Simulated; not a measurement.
Relaxed structure of CO on the (110) surface of Bi, two molecules per 61.0 Å² (the molecule's atoms stand last):

```yaml
crystal:
  lattice:
    - [9.37137, 0.00000, 0.00000]
    - [0.30119, 6.51224, 0.00000]
    - [0.00000, 0.00000, 23.68259]
  atoms:
    - { symbol: Bi, position: [0.01288, 0.26288, 0.33780] }
    - { symbol: Bi, position: [0.51288, 0.26288, 0.33780] }
    - { symbol: Bi, position: [0.98712, 0.73712, 0.33780] }
    - { symbol: Bi, position: [0.48712, 0.73712, 0.33780] }
    - { symbol: Bi, position: [0.73813, 0.82480, 0.42704] }
    - { symbol: Bi, position: [0.24107, 0.67674, 0.43333] }
    - { symbol: Bi, position: [0.75905, 0.32847, 0.43112] }
    - { symbol: Bi, position: [0.26182, 0.18111, 0.42631] }
    - { symbol: Bi, position: [0.50093, 0.27596, 0.52301] }
    - { symbol: Bi, position: [0.01168, 0.27611, 0.52267] }
    - { symbol: Bi, position: [0.50410, 0.72843, 0.52360] }
    - { symbol: Bi, position: [0.98290, 0.72868, 0.52313] }
    - { symbol: C, position: [0.24427, 0.94916, 0.59778] }
    - { symbol: O, position: [0.24408, 0.94839, 0.64606] }
    - { symbol: C, position: [0.75973, 0.19013, 0.59686] }
    - { symbol: O, position: [0.76179, 0.14274, 0.64348] }
```

Level of theory: DFT PBE+D3(BJ), scalar-relativistic, plane waves, PAW. Plane waves to 420 eV, a k mesh through Γ of 2×3×1 on the computed 16-atom cell and Gaussian smearing (0.10 eV); no spin polarisation. A dipole correction removes the field between periodic images along c.

The slab and the molecular layer are also computed alone at these places.

(1) How does the adsorption energy per molecule split into interaction and deformation?

(2) How much charge moves across the plane at z = 13.27 Å, midway between slab and molecule?

(3) How does the density difference (whole less rigid parts, positive where electrons gather), summed over the plane, run along c?

Results:

(1) E_ads = -0.330 eV: interaction of the rigid parts -0.278 eV, deformation of the slab -0.051 eV, deformation of the molecule with its lateral interactions -0.001 eV.

(2) About 0.11 electrons a cell move up to the molecule; half the integral of |Δρ| is 0.36 e.

(3) (z (Å), Δρ (e/Å)): (6.07, 0.007), (6.22, 0.009), (6.36, 0.011), (6.51, 0.014), (6.81, 0.017), (6.96, 0.016), (7.10, 0.010), (7.25, 0.000), (7.40, -0.013), (7.55, -0.023), (7.70, -0.030), (7.99, -0.037), (8.14, -0.035), (8.29, -0.030), (8.44, -0.023), (8.58, -0.012), (8.73, 0.003), (8.88, 0.017), (9.18, 0.028), (9.33, 0.025), (9.47, 0.020), (9.62, 0.016), (9.77, 0.014), (9.92, 0.014), (10.07, 0.013), (10.36, 0.008), (10.51, 0.007), (10.66, 0.007), (10.81, 0.008), (10.95, 0.007), (11.10, 0.003), (11.25, -0.005), (11.55, -0.024), (11.69, -0.038), (11.84, -0.058), (11.99, -0.080), (12.14, -0.100), (12.29, -0.113), (12.58, -0.110), (12.73, -0.097), (12.88, -0.076), (13.03, -0.045), (13.17, -0.005), (13.32, 0.033), (13.47, 0.060), (13.77, 0.072), (13.91, 0.094), (14.06, 0.129), (14.21, 0.131), (14.36, 0.084), (14.51, 0.025), (14.65, -0.017), (14.95, -0.042), (15.10, -0.005), (15.25, 0.046), (15.39, 0.054), (15.54, 0.030), (15.69, 0.015), (15.84, 0.011), (16.13, 0.006), (16.28, 0.004), (16.43, 0.002), (16.58, 0.001), (16.73, 0.001), (16.87, 0.000), (17.02, 0.000), (17.32, 0.000), (17.47, 0.000), (17.61, 0.000), (17.76, 0.000)

Wall times, where recorded: PBE+D3(BJ) cell relaxation (2 atoms), 18 s on 4 threads; PBE+D3(BJ) single point (3 runs, 4 to 16 atoms), 2.6 to 34 s each on 4 threads; PBE+D3(BJ) relaxation (4 runs, 2 to 16 atoms), 44 s to 35 min each on 1 to 4 threads. They ran on Arm Neoverse V2 (where recorded). Launch command of the longest: `dft run input.yaml --threads 4 --pin off --max-ram 10240MiB --backend cpu --events-out ev --progress --plain --runs-dir out`. This isn't a like-for-like benchmark. Some hosts were shared with other jobs. The program was a development build.
